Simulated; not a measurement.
# RbMgF3: a tetragonal deformation path

An exercise on one series of results from a longer session: the logs are not shown, and one member is left open.

Computed with an electronic-structure code (DFT LDA, scalar-relativistic, plane waves, PAW, unless a step's input says otherwise).

**Starting point**

The structure is cubic, space group Pm-3m (No. 221). Conventional cell: a = 4.057 Å, b = 4.057 Å, c = 4.057 Å, α = 90.00°, β = 90.00°, γ = 90.00°. Rb (site symmetry m-3m) has 12 F at 2.87 Å as nearest neighbours. Mg (site symmetry m-3m) has 6 F at 2.03 Å as nearest neighbours. F (site symmetry 4/mmm) has 2 Mg at 2.03 Å and 4 Rb at 2.87 Å as nearest neighbours.

Structure file:

```cif
data_structure
_symmetry_space_group_name_H-M 'Pm-3m'
_symmetry_Int_Tables_number 221
_cell_length_a 4.0569
_cell_length_b 4.0569
_cell_length_c 4.0569
_cell_angle_alpha 90.000
_cell_angle_beta 90.000
_cell_angle_gamma 90.000
_cell_volume 66.77
loop_
_atom_site_label
_atom_site_type_symbol
_atom_site_symmetry_multiplicity
_atom_site_Wyckoff_symbol
_atom_site_fract_x
_atom_site_fract_y
_atom_site_fract_z
_atom_site_occupancy
Rb1 Rb 1 a 0.00000 0.00000 0.00000 1
Mg1 Mg 1 b 0.50000 0.50000 0.50000 1
F1 F 3 c 0.00000 0.50000 0.50000 1
```

It goes back to an entry of the Materials Project, which need not be the stable form.

No relaxation comes first: the listed cell is the starting point.

Set-up of the first run:

At fixed volume and fractional coordinates, lengths along (0.000, 0.000, 1.000) are scaled against those across it; ρ is that ratio over its starting value.

Input file input.yaml:

```yaml
crystal:
  lattice:
    - [4.5539836935, 0.0, 0.0]
    - [0.0, 4.5539836935, 0.0]
    - [0.0, 0.0, 3.2196664713]
  atoms:
    - { symbol: Rb, position: [0.0, 0.0, 0.0] }
    - { symbol: Mg, position: [0.5, 0.5, 0.5] }
    - { symbol: F, position: [0.0, 0.5, 0.5] }
    - { symbol: F, position: [0.5, 0.0, 0.5] }
    - { symbol: F, position: [0.5, 0.5, 0.0] }
basis:
  ecutwfc: 420
kpoints:
  mp_grid: { grid: [6, 6, 6] }
hamiltonian:
  xc: lda
scf:
  occupations: { method: gaussian, width: 0.05 }
output:
  forces: true
  stress: true
  eigenvalues: true
```

Among the steps run: Point ρ = 0.707; ρ = 1.414; Point ρ = 0.850; Point ρ = 1.200; Point ρ = 0.780; Point ρ = 1.300; At ρ = 0.920; At ρ = 1.100; At ρ = 0.650; At ρ = 1.500; At ρ = 0.960; Point ρ = 1.050.

One of the session's tables, all rows but one given; the rest of the session is left out.

The scan, with free energies counted from the undisturbed cell:

```
    ρ  ΔE (meV/atom)  pressure (GPa)  gap on the mesh (eV)
0.650          777.4            20.7                  5.99
0.707          428.1            10.6                  6.43
0.780          184.3             2.8                  6.76
0.850           68.8            -1.4                  6.86
0.920              ?               ?                     ?
0.960            3.7            -4.1                  7.00
1.000            0.0            -4.3                  7.02
1.050            4.9            -4.0                  6.99
1.100           18.1            -3.3                  6.94
1.200           63.9            -0.9                  6.71
1.300          131.4             2.8                  6.40
1.414          233.2             8.2                  5.99
1.500          327.5            13.0                  5.64
```

**Question.** Estimate the row for ρ = 0.920.

Worked estimate for «ΔE (meV/atom)». A straight line through the neighbours (0.850, 68.8) and (0.960, 3.7) gives 68.8 + (3.7 − 68.8) × (0.920 − 0.850) / (0.960 − 0.850) = 27.4; a parabola fitted to 4 rows on both sides gives 11.2.

The run gave: ΔE (meV/atom): 16.3; pressure (GPa): -3.5; gap on the mesh (eV): 6.96. In «ΔE (meV/atom)» the line misses by +11.1 and the parabola by -5.1.

Cost: 12 of the runs behind this (LDA single point; inputs of 5 atoms) took 2.5 to 3 s of wall time each (median 2.9 s), on one thread (processor not recorded). The program was a development build.
